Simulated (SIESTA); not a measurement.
TaO2:

```xyz
6
Lattice="5.0071 0.0000 0.0000 0.0000 5.0071 0.0000 0.0000 0.0000 2.8761" Properties=species:S:1:pos:R:3 pbc="T T T"
Ta    2.5036    2.5036    0.0000
Ta    0.0000    0.0000    1.4381
O     3.9320    3.9320    0.0000
O     1.0752    1.0752    0.0000
O     1.4284    3.5787    1.4381
O     3.5787    1.4284    1.4381
```

The cell comes from a database or a generator and needn't be the stable form of this composition.

```yaml
Program: SIESTA 5.4.2
Task: single point
Functional: PBE
Potentials_or_basis: PseudoDojo 0.4 standard (PBE files)
Basis: DZP (energy shift 0.003 Ry; two zetas on semicore shells)
Grid_cutoff: 800 Ry
Energy_shift: 0.003 Ry
k_mesh: 6 × 6 × 9
Occupations: fermi-dirac, width 0.05 eV
Spin: no spin polarisation
```

On this cell: pressure 2.8 GPa; largest force 0.294 eV/Å; band gap on the k mesh none (metal or under the smearing width).

The same run follows on a disturbed copy (atoms moved at random, drawn with an rms of 0.05 Å):

```
Ta O
1.0
     5.00715    0.00000    0.00000
     0.00000    5.00715    0.00000
     0.00000    0.00000    2.87610
Ta O
2 4
Cartesian
  2.4593 2.5022 -0.0015
  0.0376 0.0250 1.4461
  3.9335 3.9021 -0.0195
  1.1010 1.1115 -0.0408
  1.4004 3.6048 1.4604
  3.5663 1.3993 1.4027
```

Problem. What changes?

Solution. The energy (extrapolated to zero smearing) moves by +27.3 meV/atom; pressure 3.2 GPa; largest force 1.870 eV/Å; band gap on the k mesh none (metal or under the smearing width).

Forces in eV/Å, atoms in the order of the input:
```
Ta   1.770  0.592  0.111
Ta  -1.718 -0.575 -0.263
O    0.545  0.676  0.019
O   -0.784 -0.713  0.255
O    0.600 -0.510 -0.333
O   -0.414  0.531  0.210
```

Stress tensor (GPa, compression positive):
```
 3.54  0.56  1.55
 0.56  3.63 -0.35
 1.55 -0.35  2.40
```

Caveats: short orbitals over semicore shells can move pressures by several GPa; the basis of atomic orbitals isn't converged, which shifts pressures, moduli and gaps.

Time and hardware: of two timed runs behind this (PBE single point; inputs of 6 atoms), the shorter needed 1.8 min of wall time and the longer 2.2 min, on one thread of Arm Neoverse V1. Launch command: `siesta < TaO2.fdf > TaO2.out 2>&1`. The hosts were shared with other jobs, which can slow a run.
